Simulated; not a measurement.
Relaxed structure of CH3CHO on the (110) surface of CdS, one molecule per 49.7 Å² (the molecule's atoms stand last):

```
CELL_PARAMETERS angstrom
8.38100 0.00000 0.00000
0.00000 5.92626 0.00000
0.00000 0.00000 26.87115
ATOMIC_POSITIONS crystal
Cd 0.25000 0.50000 0.29772
Cd 0.75000 0.50000 0.29772
S 0.50000 0.25000 0.29772
S 0.00000 0.25000 0.29772
Cd 0.50000 0.00000 0.37569
Cd 0.00000 0.00000 0.37569
S 0.75000 0.75000 0.37569
S 0.25000 0.75000 0.37569
Cd 0.74693 0.50180 0.45628
Cd 0.25291 0.50057 0.45604
S 0.99973 0.25545 0.45336
S 0.50014 0.24808 0.45494
Cd 0.00065 0.93568 0.51372
Cd 0.50011 0.95152 0.52250
S 0.24812 0.73144 0.53555
S 0.75218 0.73388 0.53576
C 0.50107 0.46787 0.63460
C 0.45387 0.22986 0.64321
O 0.47065 0.07390 0.61383
H 0.39424 0.56185 0.62204
H 0.59198 0.48488 0.60544
H 0.54061 0.54716 0.66944
H 0.39562 0.19299 0.67977
```

Theory: DFT PBE, scalar-relativistic, plane waves, PAW. Plane waves to 420 eV, a k mesh through Γ of 2×3×1 on the computed 23-atom cell and Gaussian smearing (0.05 eV); no spin polarisation. The cell repeats along c with a dipole correction in the vacuum.

The slab and the molecular layer are also computed alone at these places.

(1) How does the adsorption energy per molecule split into interaction and deformation?

(2) How much charge moves across the plane at z = 15.33 Å, midway between slab and molecule?

(3) How does the density difference (whole less rigid parts, positive where electrons gather), summed over the plane, run along c?

Answers

(1) E_ads = -0.337 eV: interaction of the rigid parts -0.317 eV, deformation of the slab +0.046 eV, deformation of the molecule with its lateral interactions -0.066 eV.

(2) About 0.02 electrons a cell move down to the slab; half the integral of |Δρ| is 0.20 e.

(3)
| z (Å) | Δρ (e/Å) |
| --- | --- |
| 6.12 | 0.000 |
| 6.27 | 0.000 |
| 6.57 | 0.000 |
| 6.72 | 0.000 |
| 7.02 | 0.000 |
| 7.17 | 0.000 |
| 7.46 | 0.000 |
| 7.61 | 0.000 |
| 7.76 | -0.001 |
| 8.06 | -0.001 |
| 8.21 | -0.001 |
| 8.51 | 0.000 |
| 8.66 | 0.000 |
| 8.81 | 0.000 |
| 9.11 | -0.001 |
| 9.26 | -0.001 |
| 9.55 | 0.000 |
| 9.70 | 0.001 |
| 10.00 | 0.000 |
| 10.15 | 0.000 |
| 10.30 | -0.001 |
| 10.60 | -0.001 |
| 10.75 | 0.000 |
| 11.05 | 0.002 |
| 11.20 | 0.003 |
| 11.49 | 0.003 |
| 11.64 | 0.002 |
| 11.79 | -0.001 |
| 12.09 | -0.005 |
| 12.24 | -0.005 |
| 12.54 | 0.000 |
| 12.69 | 0.002 |
| 12.84 | 0.003 |
| 13.14 | 0.006 |
| 13.29 | 0.007 |
| 13.58 | 0.007 |
| 13.73 | 0.010 |
| 14.03 | 0.020 |
| 14.18 | 0.024 |
| 14.33 | 0.024 |
| 14.63 | -0.005 |
| 14.78 | -0.018 |
| 15.08 | 0.004 |
| 15.23 | 0.024 |
| 15.38 | 0.041 |
| 15.67 | 0.049 |
| 15.82 | 0.038 |
| 16.12 | -0.023 |
| 16.27 | -0.036 |
| 16.57 | 0.019 |
| 16.72 | 0.005 |
| 16.87 | -0.019 |
| 17.17 | -0.043 |
| 17.32 | -0.037 |
| 17.62 | -0.014 |
| 17.76 | -0.007 |
| 18.06 | -0.006 |
| 18.21 | -0.009 |
| 18.36 | -0.011 |
| 18.66 | -0.011 |
| 18.81 | -0.009 |
| 19.11 | -0.006 |
| 19.26 | -0.005 |
| 19.41 | -0.004 |
| 19.71 | -0.002 |
| 19.85 | -0.002 |
| 20.15 | -0.001 |
| 20.30 | -0.001 |
| 20.60 | 0.000 |
| 20.75 | 0.000 |

The reference crystal is the zinc-blende form of CdS, which isn't its usual structure.

Wall-clock times, where recorded: PBE cell relaxation (2 atoms), 2.3 s; PBE single point (3 runs, 7 to 23 atoms), 3.5 to 21 s each; PBE relaxation (5 runs, 7 to 23 atoms), 24 s to 24 min each. They ran on 4 threads of various AMD EPYC, Arm Neoverse and Intel Xeon processors. Launch command of the longest: `dft run input.yaml --threads 4 --pin off --max-ram 12288MiB --backend cpu --events-out ev --progress --plain --runs-dir out`. Each time covers all that its run computed. The hosts were shared, and the program was a development build.
